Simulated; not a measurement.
Runs of the program on LiO. The structure is cubic, space group Pm-3m (No. 221). The conventional cell has a = 2.538 Å, b = 2.538 Å, c = 2.538 Å, α = 90.00°, β = 90.00°, γ = 90.00°. Around O (site symmetry m-3m) lie 8 Li at 2.20 Å. Li (site symmetry m-3m) has 8 O at 2.20 Å as nearest neighbours. The cell comes from a database or a generator and needn't be the stable form of this composition.

```tsv
task	level	potentials or basis	cell	k mesh	cutoff (eV)	share of exact exchange	screening of exact exchange	basis error allowed	mesh quality	gap on the mesh (eV)	pressure (GPa)
relaxation of cell and atoms	revPBE	all-electron LAPW, scalar-relativistic	relaxed	10 × 10 × 10	-	-	-	0.001 eV/atom	not flagged	-	0.0
single point	HSE(alpha, omega)	all-electron PAW datasets made for the crystal	as given	5 × 5 × 5	340	0.05	0.2 1/A	-	coarse	none	-6.7
single point	HSE(alpha, omega)	all-electron PAW datasets made for the crystal	as given	5 × 5 × 5	340	0.25	0.2 1/A	-	coarse	none	-10.2
single point	HSE(alpha, omega)	all-electron PAW datasets made for the crystal	as given	5 × 5 × 5	340	0.15	0.2 1/A	-	coarse	none	-8.5
single point	HSE(alpha, omega)	all-electron PAW datasets made for the crystal	as given	5 × 5 × 5	340	0.5	0.2 1/A	-	coarse	none	(a)
```

Alike in all rows: no spin polarisation; smearing fermi-dirac 0.05 eV.

Estimate the missing entries.

(a) -14.6.

Caveats: some runs use coarse meshes; the k mesh is thin for a metal, which can move the energy by tens of meV per atom (some runs); an odd number of electrons without spin polarisation forces a metal (some runs); a magnetic or distorted state may lie lower (some runs).

A gap of «none» marks a metal or a gap under the smearing width.

Runs at the PBE level aren't shown here.

Wall time of the runs with 2 atoms in the input: revPBE cell relaxation, 7.7 s; HSE(alpha single point (4 runs), 12 to 15 s each. They ran on one thread of Arm Neoverse V1. Launch command: `dft run input.yaml --threads 1 --pin off --max-ram 3072MiB --backend cpu --events-out ev --progress --plain --runs-dir out`. Each time covers all that its run computed. The hosts were shared, and the program was a development build.
